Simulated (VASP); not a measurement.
# CaO, molecular dynamics at constant energy: which settings are enough?

CaO, Fm-3m (no. 225), 8 atoms in the cell. LDA, molecular dynamics; PAW potentials Ca_pv, O (LDA set). VASP 6.6.1.

Wanted: spread of the conserved energy within 1 meV/atom; rise of the mean potential energy above the start within 2 meV/atom; mean pressure within 0.5 GPa.

Ensemble: NVE; Starting temperature (K): 600.

POSCAR:
```
CaO
1.0
    4.8071113920      0.0000000000      0.0000000000
    0.0000000000      4.8071113920      0.0000000000
    0.0000000000      0.0000000000      4.8071113920
Ca O
4 4
Direct
    0.0000000000      0.0000000000      0.0000000000
    0.0000000000      0.5000000000      0.5000000000
    0.5000000000      0.0000000000      0.5000000000
    0.5000000000      0.5000000000      0.0000000000
    0.5000000000      0.0000000000      0.0000000000
    0.5000000000      0.5000000000      0.5000000000
    0.0000000000      0.0000000000      0.5000000000
    0.0000000000      0.5000000000      0.0000000000
```

The series start from Time step (fs): 1; Electronic algorithm: Normal; Extrapolation between steps: IWAVPR 12, NELMIN 4; k mesh: 2 × 2 × 2. Each series keeps the choices made before it, and each single choice may use up half of a tolerance.

## Time step (fs)

| Time step (fs) | Spread of the conserved energy (meV/atom) | Rise of the mean potential energy above the start (meV/atom) | Mean pressure (GPa) | Time (s) |
|---|---|---|---|---|
| 3 | 0.3 | 36.1 | -10.09 | 11 |
| 2 | 0.2 | 37.1 | -10.04 | 14 |
| 1.5 | 0.1 | 37.5 | -10.05 | 16 |
| 1 | 0.0 | 37.7 | -10.04 | 25 |
| 0.5 (reference) | 0.0 | 38.0 | -10.03 | 42 |

## Electronic algorithm

| Electronic algorithm | Spread of the conserved energy (meV/atom) | Rise of the mean potential energy above the start (meV/atom) | Mean pressure (GPa) | Time (s) |
|---|---|---|---|---|
| Normal | 0.2 | 37.1 | -10.04 | 14 |
| Fast | 0.2 | 37.1 | -10.04 | 14 |
| VeryFast | 0.2 | 37.1 | -10.05 | 15 |
| All | 0.2 | 37.1 | -10.06 | 19 |

## Extrapolation between steps

| Extrapolation between steps | Spread of the conserved energy (meV/atom) | Rise of the mean potential energy above the start (meV/atom) | Mean pressure (GPa) | Time (s) |
|---|---|---|---|---|
| IWAVPR 12, NELMIN 4 | 0.2 | 37.1 | -10.04 | 14 |
| NELMIN 2 | 0.2 | 37.1 | -10.06 | 13 |
| MAXMIX 40 | 0.1 | 37.1 | -10.07 | 13 |
| IWAVPR 11 | 0.2 | 37.0 | -10.08 | 16 |
| IWAVPR 0 | 0.3 | 37.1 | -10.06 | 19 |
| IWAVPR 13 | 0.1 | 37.1 | -10.06 | 14 |

## k mesh

| k mesh | Spread of the conserved energy (meV/atom) | Rise of the mean potential energy above the start (meV/atom) | Mean pressure (GPa) | Time (s) |
|---|---|---|---|---|
| 1 × 1 × 1 | no result | no result | no result | 7.7 |
| 2 × 2 × 2 | 0.2 | 37.1 | -10.04 | 14 |
| 3 × 3 × 3 | 0.1 | 35.6 | -8.96 | 27 |
| 4 × 4 × 4 (reference) | 0.1 | 35.8 | -9.04 | 48 |

## Question

The rows run from the loosest to the tightest (no order: electronic algorithm, extrapolation between steps). For each series: choose the loosest value from which every tighter one stays within half of the tolerance; where there is no order, keep the first row unless others stay within half of the tolerance and take at least 30 % less time, and then take the fastest.

## Answer

- Time step (fs): 2
- Electronic algorithm: Normal
- Extrapolation between steps: IWAVPR 12, NELMIN 4
- k mesh: 3 × 3 × 3

## All choices together

| Input | Spread of the conserved energy (meV/atom) | Rise of the mean potential energy above the start (meV/atom) | Mean pressure (GPa) | Time (s) |
|---|---|---|---|---|
| defaults with a 3 fs step (naive) | 7.5 | -190.4 | 25.78 | 8.5 |
| chosen settings | 0.1 | 35.6 | -8.96 | 27 |
| reference settings throughout | 0.0 | 36.7 | -9.01 | 144 |

The tolerance is met.

The naive input against the chosen one: 1 × 1 × 1 k points instead of 3 × 3 × 3; PREC left to the program instead of Normal; ENCUT left to the program instead of 400; EDIFF left to the program instead of 1e-5; NELMIN left to the program instead of 4; ALGO left to the program instead of Normal; LREAL left to the program instead of Auto; LASPH left to the program instead of yes; ISMEAR left to the program instead of 0.

## The input

INCAR:
```
ALGO = Normal
ANDERSEN_PROB = 0.0
EDIFF = 1E-5
ENCUT = 400
GGA = CA
IBRION = 0
ISIF = 2
ISMEAR = 0
ISYM = 0
KPAR = 4
LASPH = T
LCHARG = F
LREAL = Auto
LWAVE = F
MDALGO = 1
NELM = 60
NELMIN = 4
NSW = 20
POTIM = 2.0
PREC = Normal
RANDOM_SEED = 857438 0 0
SIGMA = 0.05
TEBEG = 600
```

KPOINTS:
```
Automatic mesh
0
Gamma
  3 3 3
  0 0 0
```

Commands:
```
cat potpaw_LDA.64/Ca_pv/POTCAR potpaw_LDA.64/O/POTCAR > POTCAR
mpirun -np 4 vasp_std > vasp.out
```

Limits: 40 fs of 8 atoms are too short for converged averages; so short a run can't show a slow drift of the energy; the cell is only 4.8 Å across, so each atom moves in step with near copies of itself.

The chosen input took VASP 6.6.1 27 s on 4 cores (Intel Xeon 6975P-C (Granite Rapids)), a shared host.

## An input that fails: no time step given

VASP's message: Fatal error! IBRION=0, but no entry for POTIM on file INCAR. MUST be specified!.

Changes against the starting input:
```
- POTIM = 1.0
```
